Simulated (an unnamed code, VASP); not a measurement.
# ThGeS in two plane-wave programs

One calculation is typed for both programs; each brings its own data sets. How far apart do they land? Of the first pair: The structure shown is the end of the unnamed-code relaxation below.

Method: plane waves, with VASP 6.6.1 beside it; PBEsol, in the unnamed code.

## Step 1: The structure

The structure is tetragonal, space group I4/mmm (No. 139). The conventional cell has a = 3.948 Å, b = 3.948 Å, c = 17.084 Å, α = 90.00°, β = 90.00°, γ = 90.00°. Nearest to Th lie 5 S at 2.90 to 2.94 Å and 4 Ge at 3.11 Å. Ge has 4 Ge at 2.79 Å and 4 Th at 3.11 Å nearest. S has 5 Th at 2.90 to 2.94 Å nearest. Farther neighbours and most contacts between anions are not listed.

## Step 2: unnamed code: relaxation, PBEsol

The unnamed code runs on its default PAW (the set named soft_2) files.

This run makes the geometry at which the two programs are then compared.

input.yaml reads:

```yaml
crystal:
  lattice:
    - [-1.9738481902, 1.9738481902, 8.5411347792]
    - [1.9738481902, -1.9738481902, 8.5411347792]
    - [1.9738481902, 1.9738481902, -8.5411347792]
  atoms:
    - { symbol: Th, position: [0.1409609199, 0.1409609199, 0.0] }
    - { symbol: Th, position: [0.8590390801, 0.8590390801, 0.0] }
    - { symbol: Ge, position: [0.5, 0.0, 0.5] }
    - { symbol: Ge, position: [0.0, 0.5, 0.5] }
    - { symbol: S, position: [0.313162297, 0.313162297, 0.0] }
    - { symbol: S, position: [0.686837703, 0.686837703, 0.0] }
kpoints:
  mp_grid: { grid: [12, 12, 12] }
hamiltonian:
  xc: pbesol
scf:
  occupations: { method: methfessel_paxton, width: 0.2 }
output:
  forces: true
  stress: true
  eigenvalues: true
relax:
  adjacent_minimum: "off"
  f_tol: 0.001
  max_steps: 60
  cell: { stress_tol: 0.01, fix: [volume] }
```

Run with:

```bash
$ dft run input.yaml --threads 4 --pin off --max-ram 16384MiB --backend cpu --events-out ev --progress --plain --runs-dir out
```

Numbers of over 12 decimals in the logs are rounded to 6 here.

What it wrote:

```text
basis.fft_grid_basis auto: the FFT boxes are laid along the combinations [[1, 0, 1], [0, 1, 1], [0, 0, 1]] of the cell's own vectors, 3.948, 3.948 and 8.986 Å long. The dense box has 27×27×64 points. Along the cell's own vectors, as sized, it would have 64×64×64, 5.62 times as many. Of the 16 symmetry operations that the crystal satisfies within crystal.symmetry.tolerance (time reversal apart; of a slab, those that k [...]
Engine: dft, aarch64-unknown-linux-gnu
Pseudopotentials: kind: paw
Pseudopotential: Th, paw, valence charge 12, recommended cutoff 420 eV (normal), Th.paw
Pseudopotential: Ge, paw, valence charge 14, recommended cutoff 420 eV (normal), Ge.paw
Pseudopotential: S, paw, valence charge 6, recommended cutoff 420 eV (normal), S.paw
Functional definition: PBEsol
  exchange = pbesol_x
  correlation = pbesol_c
Crystal: 6 atoms, lattice volume = 133.108 Å³
Basis set: ecut = 420 eV, 2601 PW (Γ), FFT grids on a1+a3, a2+a3, a3, exchange–correlation on 54×54×128 points (8 copies of the dense FFT grid, shifted against one another)
Bands: 39, of which v1, the nominal top of the filled ones, is band 32 counted from 1 (31 counted from 0)
Symmetry: 16 space group operations
Space group: I4/mmm (ITA 139), of the structure as read, at distance tolerance 5.1e-5 Å
k-points: 163 of 1728
Non-local potential: Th, projectors of the file, l = 0: 3, l = 1: 2, l = 2: 2, l = 3: 3
Non-local potential: Ge, projectors of the file, l = 0: 2, l = 1: 2, l = 2: 3, l = 3: 1
Non-local potential: S, projectors of the file, l = 0: 2, l = 1: 2, l = 2: 2
PAW form: soft (Blöchl's): semilocal exchange-correlation on the pseudo side does not see the compensation charge
PAW frozen core: Th, regenerated for the run's functional, and the local potential with it (the file was generated under x = pbe(κ = 0.804, μ = 0.219515), c = pbe(β = 0.066725))
PAW frozen core: Ge, regenerated for the run's functional, and the local potential with it (the file was generated under x = pbe(κ = 0.804, μ = 0.219515), c = pbe(β = 0.066725))
PAW frozen core: S, regenerated for the run's functional, and the local potential with it (the file was generated under x = pbe(κ = 0.804, μ = 0.219515), c = pbe(β = 0.066725))
PAW one-centre angular grid: Th, 590 points (default); XC on 64 Gauss nodes
PAW one-centre angular grid: Ge, 590 points (default); XC on 64 Gauss nodes
PAW one-centre angular grid: S, 110 points (default); XC on 64 Gauss nodes
Initial density: superposition of atomic densities (neutral atoms: chi_scale 0, normalization atom), corrected by the library's trained network
Initial wavefunctions: pseudopotential atomic-orbital guess
Functional: x = pbesol(κ = 0.804, μ = 0.123457), c = pbesol(β = 0.046)
SCF iter   1: F=—  HF=-36397.863079 eV  |F-HF|=—  |Δ(HF+E_count)|=         —  Δρ=6.64e-3  dr2=4.97e-2  ethr=1.77e-3  ⟨swp⟩=5.0  Hψ=24124  notcnv=0
preconditioner: auto → Kerker (q_TF=auto, 2.415 Å⁻¹)  [metal: Δε(μ)=0.034 eV  Ē_g=15.433 eV  σ=0.200 eV  W_gap=0.14  n_scr=34 (ndim 8)  ℏωp=24.9 eV  f_vac=0.000  D(μ)=1.56/eV (n_scr^D=2)]
SCF iter   2: F=—  HF=-36397.857757 eV  |F-HF|=—  |Δ(HF+E_count)|=   5.32e-3  S|Δr|=    0.00e0  Δρ=3.61e-3  dr2=1.30e-2  ethr=7.76e-5  ⟨swp⟩=2.0  Hψ=8887  notcnv=0  defer=1
SCF iter   3: F=—  HF=-36397.858787 eV  |F-HF|=—  |Δ(HF+E_count)|=   1.03e-3  S|Δr|=    0.00e0  Δρ=6.33e-4  dr2=5.70e-4  ethr=2.03e-5  ⟨swp⟩=2.0  Hψ=8334  notcnv=0  defer=1
SCF iter   4: F=—  HF=-36397.858880 eV  |F-HF|=—  |Δ(HF+E_count)|=   9.32e-5  S|Δr|=    0.00e0  Δρ=2.95e-4  dr2=1.00e-4  ethr=8.91e-7  ⟨swp⟩=2.0  Hψ=11096  notcnv=0  defer=1
SCF iter   5: F=—  HF=-36397.858759 eV  |F-HF|=—  |Δ(HF+E_count)|=   1.21e-4  S|Δr|=    0.00e0  Δρ=1.16e-4  dr2=2.46e-5  ethr=1.57e-7  ⟨swp⟩=2.0  Hψ=11064  notcnv=0  defer=1
SCF iter   6: F=—  HF=-36397.858695 eV  |F-HF|=—  |Δ(HF+E_count)|=   6.46e-5  S|Δr|=    0.00e0  Δρ=2.96e-5  dr2=1.96e-6  ethr=3.85e-8  ⟨swp⟩=2.0  Hψ=8012  notcnv=0  defer=1
SCF iter   7: F=-36397.858695 eV  HF=-36397.858695 eV  |F-HF|=7.15e-8  |Δ(HF+E_count)|=   1.23e-7  S|Δr|=    0.00e0  Δρ=6.22e-6  dr2=8.01e-8  ethr=1.56e-10  ⟨swp⟩=10.7  Hψ=34997  notcnv=0
SCF 1 converged in 7 iterations: F = -36397.858695 eV  dr2 = 8.01e-8
  greatest PAW one-centre occupation: 0.998 electrons in one spin orbital (limit 2), on the Ge atom at site 3 (counted from 0), in its partial waves of l = 2
[...]
iter 1 solved again at ethr=2.40e-8 eV; its pass at ethr=3.10e-3 eV (dr2=1.54e-5 eV) is discarded
SCF iter   1: F=—  HF=-36397.858763 eV  |F-HF|=—  |Δ(HF+E_count)|=         —  Δρ=4.42e-5  dr2=1.58e-5  ethr=2.40e-8  ⟨swp⟩=2.7  Hψ=29662  notcnv=0
preconditioner: auto → Kerker (q_TF=auto, 2.415 Å⁻¹)  [metal: Δε(μ)=0.024 eV  Ē_g=15.476 eV  σ=0.200 eV  W_gap=0.10  n_scr=34 (ndim 8)  ℏωp=24.9 eV  f_vac=0.000  D(μ)=1.57/eV (n_scr^D=2)]
SCF iter   2: F=—  HF=-36397.858700 eV  |F-HF|=—  |Δ(HF+E_count)|=   6.30e-5  S|Δr|=    0.00e0  Δρ=2.60e-5  dr2=7.49e-6  ethr=2.40e-8  ⟨swp⟩=1.0  Hψ=6357  notcnv=0
[...]
SCF iter   5: F=—  HF=-36397.858696 eV  |F-HF|=—  |Δ(HF+E_count)|=   1.94e-8  S|Δr|=    0.00e0  Δρ=1.48e-6  dr2=1.23e-8  ethr=8.01e-11  ⟨swp⟩=2.0  Hψ=11166  notcnv=0
SCF iter   6: F=—  HF=-36397.858696 eV  |F-HF|=—  |Δ(HF+E_count)|=   1.51e-9  S|Δr|=    0.00e0  Δρ=4.60e-7  dr2=7.75e-10  ethr=1.93e-11  ⟨swp⟩=2.0  Hψ=8050  notcnv=0
SCF iter   7: F=—  HF=-36397.858696 eV  |F-HF|=—  |Δ(HF+E_count)|=  2.18e-11  S|Δr|=    0.00e0  Δρ=1.24e-7  dr2=3.50e-11  ethr=1.21e-12  ⟨swp⟩=2.0  Hψ=8077  notcnv=0
SCF iter   8: F=-36397.858696 eV  HF=-36397.858696 eV  |F-HF|=1.46e-11  |Δ(HF+E_count)|=  1.46e-11  S|Δr|=    0.00e0  Δρ=3.13e-8  dr2=1.69e-12  ethr=1.00e-12  ⟨swp⟩=5.0  Hψ=30862  notcnv=0
SCF 3 converged in 8 iterations: F = -36397.858696 eV  dr2 = 1.69e-12
relax step   3: F+E_penalty+E_count = -36397.85869577 eV  Δ(F+E_penalty+E_count) = -1.207e-6 eV  max|allowed force component| = 2.267e-4 eV/Å  Δτ_max = 0.0003 Å  P = -2.462 GPa  Ω = 133.108 Å³  energy of the carried Pulay correction = +6.081e-18 eV  fix = [volume]  reactions: volume -2.462 GPa  (8 SCF iters, accepted)
Initial wavefunctions: pseudopotential atomic-orbital guess (no wavefunctions were taken with the density)
iter 1 solved again at ethr=1.44e-7 eV; its pass at ethr=3.10e-3 eV (dr2=9.22e-5 eV) is discarded
SCF iter   1: F=—  HF=-36397.858759 eV  |F-HF|=—  |Δ(HF+E_count)|=         —  Δρ=5.70e-7  dr2=2.16e-10  ethr=1.44e-7  ⟨swp⟩=6.0  Hψ=46409  notcnv=1
eigensolver tolerance schedule: the retry pair's looser diagonalisation over-reported the residual by 426326.60 of it (diagonalisation noise at an unbounded share of the residual, at the tolerance the schedule requests for it); recorded, not acted on — ethr = c·dr2/N_el stays at c = 1.0e-1
preconditioner: auto → Kerker (q_TF=auto, 2.415 Å⁻¹)  [metal: Δε(μ)=0.024 eV  Ē_g=15.477 eV  σ=0.200 eV  W_gap=0.10  n_scr=34 (ndim 8)  ℏωp=24.9 eV  f_vac=0.000  D(μ)=1.57/eV (n_scr^D=2)]
SCF iter   2: F=—  HF=-36397.858695 eV  |F-HF|=—  |Δ(HF+E_count)|=   6.37e-5  S|Δr|=    0.00e0  Δρ=2.44e-7  dr2=3.06e-11  ethr=1.00e-12  ⟨swp⟩=4.2  Hψ=20771  notcnv=0
SCF iter   3: F=—  HF=-36397.858695 eV  |F-HF|=—  |Δ(HF+E_count)|=  2.18e-11  S|Δr|=    0.00e0  Δρ=1.67e-7  dr2=1.46e-11  ethr=1.00e-12  ⟨swp⟩=1.0  Hψ=6356  notcnv=0
SCF iter   4: F=—  HF=-36397.858695 eV  |F-HF|=—  |Δ(HF+E_count)|=  7.28e-12  S|Δr|=    0.00e0  Δρ=8.16e-8  dr2=4.02e-12  ethr=1.00e-12  ⟨swp⟩=1.0  Hψ=6356  notcnv=0
SCF iter   5: F=-36397.858695 eV  HF=-36397.858695 eV  |F-HF|=7.28e-12  |Δ(HF+E_count)|=  7.28e-12  S|Δr|=    0.00e0  Δρ=4.10e-8  dr2=1.20e-12  ethr=1.00e-12  ⟨swp⟩=5.4  Hψ=24515  notcnv=0
SCF 4 converged in 5 iterations: F = -36397.858695 eV  dr2 = 1.20e-12
  greatest PAW one-centre occupation: 0.998 electrons in one spin orbital (limit 2), on the Ge atom at site 2 (counted from 0), in its partial waves of l = 2
relax step   4: F+E_penalty+E_count = -36397.85869529 eV  Δ(F+E_penalty+E_count) = +4.724e-7 eV  max|allowed force component| = 2.267e-4 eV/Å  Δτ_max = 0.0000 Å  P = -2.462 GPa  Ω = 133.108 Å³  fix = [volume]  reactions: volume -2.462 GPa  stress off target by 1.65e-4 GPa on what of the cell is left free  SCF on the basis re-selected at this cell (its energy is not comparable with the rows above)  (5 SCF iters)
basis re-selected at this cell: Δ(F+E_penalty+E_count) = +4.724e-7 eV, ΔP = +0.000 GPa vs the last step (what re-selecting the basis moved, of the pressure what is left beyond the Pulay correction that the steps carried, after the strain that the cell walked since its last selection, with what the two solves' SCF thresholds leave and, on support functions, any second-order correction that the steps lacked; it is no m [...]
SCF converged after 5 iterations
Stability not checked: this state was not tested for a lower state beside it, because cold or Methfessel-Paxton smearing, or corrected tetrahedra, fill the levels in a way that the test cannot read (fill_not_monotonic; see scf.lower_state_search)
Free energy (F): -36397.858695 eV
Harris-Foulkes:  -36397.858695 eV  (|F-HF|=7.28e-12)
Internal energy: -36397.857303 eV  (E = F + TS)
E sigma→0 (E₀):  -36397.858347 eV
Entropy (-TS):   -0.001392 eV (-0.232 meV/atom)
Fermi energy:    12.898430 eV
--- Per-component energies (eV) ---
  E_band       = -175.887543
  E_kinetic    = 891.326595
  E_local      = -6323.744962  (includes V_loc(G=0)·N_el)
  E_nonlocal   = 1214.567375
  E_hartree    = 2717.658254
  E_xc         = -1118.239130
  E_vxc        = -665.132249  (∫ρ·V_xc dr)
  E_paw        = -28872.394466  (= ΣΔE_a)
  E_vpaw       = -728.221411  (= ΣTr[D̂ρ^β])
  E_aug_tail   = 0.000604  (compensation charges beyond the density's cutoff)
  E_ewald      = -4909.266002
  E_core_change = 2.234428  (= ΣΔE_core)
  E_smearing   = -0.001392  (= −TS)
  E_closure    = -0.000000  (closes the sum)
  Σ components = -36397.858695   (vs F -36397.858695, Δ=0.00e0)
--- Forces (eV/Å), atoms counted from 1 ---
  atom   1  Th    -0.00000000    -0.00000000    -0.00000106
  atom   2  Th     0.00000000     0.00000000     0.00000106
  atom   3  Ge    -0.00000000     0.00000000     0.00000000
  atom   4  Ge     0.00000000    -0.00000000    -0.00000000
  atom   5  S      0.00000000     0.00000000     0.00022669
  atom   6  S     -0.00000000    -0.00000000    -0.00022669
  max |Σ_I F_I| component: 1.73e-17 eV/Å
--- Stress (GPa, compression-positive) ---
       -2.462093      -0.000000      -0.000000
       -0.000000      -2.462093      -0.000000
       -0.000000      -0.000000      -2.462340
  P = ⅓ Tr σ = -2.4622 GPa (-24.622 kbar)
--- Band table (eV; the first three rows and the last of 163) ---
  k-point 0: bands = [... 28 lower, 10.7095, 10.8121, 10.8121, 12.4485, 12.6045, 13.4249, 14.0212, 14.3155, ... 3 higher]
  k-point 1: bands = [... 28 lower, 10.5997, 10.9909, 11.3936, 12.3865, 13.0521, 13.3183, 14.1077, 14.2505, ... 3 higher]
  k-point 2: bands = [... 28 lower, 10.3068, 11.4815, 12.2319, 12.4614, 13.3294, 13.8716, 14.0202, 14.3576, ... 3 higher]
  k-point 162: bands = [... 28 lower, 10.4633, 10.8551, 10.8551, 11.0780, 11.7829, 14.0219, 14.1225, 14.3591, ... 3 higher]
--- Relaxed structure (3 steps of the walk, 2 accepted, 1 SCFs on fresh bases) ---
  F+E_penalty+E_count = -36397.85869529 eV   max|allowed force component| = 2.267e-4 eV/Å   (the final SCF, on the basis selected at the relaxed cell)
  cell:  # Å, volume = 133.1077 Å³
    - [-1.973773, 1.973773, 8.541785]
    - [1.973773, -1.973773, 8.541785]
    - [1.973773, 1.973773, -8.541785]
  atoms:
    - { symbol: Th, position: [0.140942, 0.140942, 0] }
    - { symbol: Th, position: [0.859058, 0.859058, 0] }
    - { symbol: Ge, position: [0.500000, 0, 0.500000] }
    - { symbol: Ge, position: [0, 0.500000, 0.500000] }
    - { symbol: S, position: [0.313151, 0.313151, 0] }
    - { symbol: S, position: [0.686849, 0.686849, 0] }
```

It took 65 s on 4 threads of Arm Neoverse V1, shared host; peak memory 0.95 GiB.

[end of part 1 of 2]

[Lines on the potential files, build, host, timing and source positions are cut from VASP's logs without a mark.]

[Logs are printed without paths, hosts, clocks, repeated set-up lines and the standing remarks that a program may print on its own settings, such as how far it seeks lower states.]

[Hosts, paths, dates, database ids (printed as entryN), source tags and the programs' standing remarks are cut or masked in the printed files.]

[VASP runs that did not converge can be left out without a line of their own.]
